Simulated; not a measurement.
# Strain response of CsGeBr$_{3}$

All numbers below come from an electronic-structure code, DFT PBE, scalar-relativistic, plane waves, PAW. (420 eV cutoff, 6×6×6 k-mesh, Gaussian smearing of 0.02 eV, no spin polarisation)

The relaxed crystal:

```
Cs Ge Br
1.0
     5.60759    0.00000    0.00000
     0.00000    5.60759    0.00000
     0.00000    0.00000    5.60759
Cs Ge Br
1 1 3
Direct
  0.00000 0.00000 0.00000
  0.50000 0.50000 0.50000
  0.50000 0.50000 0.00000
  0.50000 0.00000 0.50000
  0.00000 0.50000 0.50000
```

Deformation: uniaxial strain along c, with the lengths of a and b and the atoms relaxed and the angles held, all within the symmetry that the strain leaves. Energies are extrapolated to zero smearing. Gaps are Kohn–Sham gaps over the whole zone.

Spin-orbit coupling is left out, which matters for the bands and energies of heavy elements.

```tsv
strain (%)	ΔE (meV/atom)	a (Å)	b (Å)	c (Å)	gap (eV)
-3.0	5.0	5.642	5.642	5.439	0.57
-2.0	2.1	5.631	5.631	5.495	0.64
-1.0	0.5	5.622	5.622	5.552	0.70
+0.0	0.0	5.608	5.608	5.608	0.75
+1.0	0.4	5.600	5.600	5.664	0.74
+2.0	1.7	5.590	5.590	5.720	0.71
+3.0	3.7	5.581	5.581	5.776	0.69
```

Question: What stiffness (1/V) d²E/dε² at zero strain does a cubic fit over all points give?

Answer: A cubic fit gives (1/V) d²E/dε² = 44 GPa at zero strain (Young's modulus along this axis, angles held).

Question: How does the free axis a answer a small strain?

Answer: Between the innermost points its strain is -0.19 times the applied one.

Question: How fast does the gap move with strain on either side?

Answer: 52 meV per percent on the compressed side and -17 meV per percent on the stretched side; it is direct at -1.0 %, direct at zero and direct at +1.0 %.

Symmetry holds off the tilts and polar distortions that many cubic perovskites undergo.

Cost: 14 of the runs behind this (inputs of 5 atoms) took 6.7 to 45 s of wall time each (median 24 s), on one thread of Arm Neoverse V2. For example: PBE single point, 6.7 s; PBE cell relaxation (6 runs), 22 to 45 s each. Launch command: `dft run input.yaml --threads 1 --pin off --max-ram 2560MiB --backend cpu --events-out ev --progress --plain --runs-dir out`. Each time covers all that its run computed. The hosts were shared with other jobs. The program was a development build.
